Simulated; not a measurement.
Runs of the program on YSi. It takes space group Cmcm (No. 63, orthorhombic). Conventional cell: a = 4.287 Å, b = 10.568 Å, c = 3.834 Å, α = 90.00°, β = 90.00°, γ = 90.00°. Y (site symmetry m2m) has 7 Si at 2.96 to 3.13 Å as nearest neighbours. Si (site symmetry m2m) has 2 Si at 2.49 Å as nearest neighbours. The cell is a database's computed one.

```csv
task,level,spin,cell,k mesh,smearing,points for each segment of the path,atoms under strain,gap on the mesh (eV),pressure (GPa),relaxed volume (Å³/atom),largest force (eV/Å)
single point,PBE,off,as given,7 × 7 × 7,gaussian 0.011 eV,-,-,none,0.0,-,0.06
relaxation of cell and atoms,PBE,off,relaxed,7 × 7 × 7,fermi-dirac 0.05 eV,-,-,-,0.0,21.71,-
band structure,PBE,off,as given,7 × 7 × 7,fermi-dirac 0.05 eV,14,-,none,0.0,-,0.05
phonons,PBEsol,off,as given,5 × 5 × 5,fermi-dirac 0.05 eV,-,-,none,-,-,-
band structure,LDA,off,as given,7 × 7 × 7,fermi-dirac 0.05 eV,14,-,none,(a),-,0.10
relaxation of cell and atoms,LDA,off,relaxed,7 × 7 × 7,fermi-dirac 0.05 eV,-,-,-,0.0,(b),-
elastic constants,PBEsol,off,as given,5 × 5 × 5,fermi-dirac 0.05 eV,-,clamped,none,-2.6,-,0.08
band structure,PBE,"SOC, no magnetisation",as given,5 × 5 × 5,fermi-dirac 0.05 eV,14,-,none,0.0,-,0.05
```

Alike in all rows: potentials or basis built-in PAW; cutoff (eV) 420.

Problem. Fill in the values left out.

Solution. (a) -4.8; (b) 20.59.

Caveats: the PAW data sets come from PBE, with cores solved anew for the run's functional, which leaves a small shift of forces and pressure (some runs); the plane-wave basis is chosen anew once the cell has moved, so the energies of steps on either side of that aren't comparable (some runs); elastic constants of metals need much finer meshes, so these are rough (some runs).

A k mesh can miss the band edges, and rows without SOC leave out spin-orbit coupling on Y.

A gap of «none» marks a metal or a gap under the smearing width.

Run times: 8 timed runs behind this took 0.92 to 19 s of wall time each (median 4.5 s), on 2 threads of AMD EPYC 9R45 (Zen 5). Among them: PBE single point, 0.92 s; LDA band structure, 2.1 s; PBE cell relaxation, 3.8 s; LDA cell relaxation, 5.2 s; PBEsol elastic-constant run, 8.1 s; PBE band structure with spin-orbit coupling, 19 s. Launch command: `dft run input.yaml --threads 2 --pin off --max-ram 5632MiB --backend cpu --events-out ev --progress --plain --runs-dir out`. Each time covers all that its run computed. The hosts were shared, so the times are rough. The program was a development build.
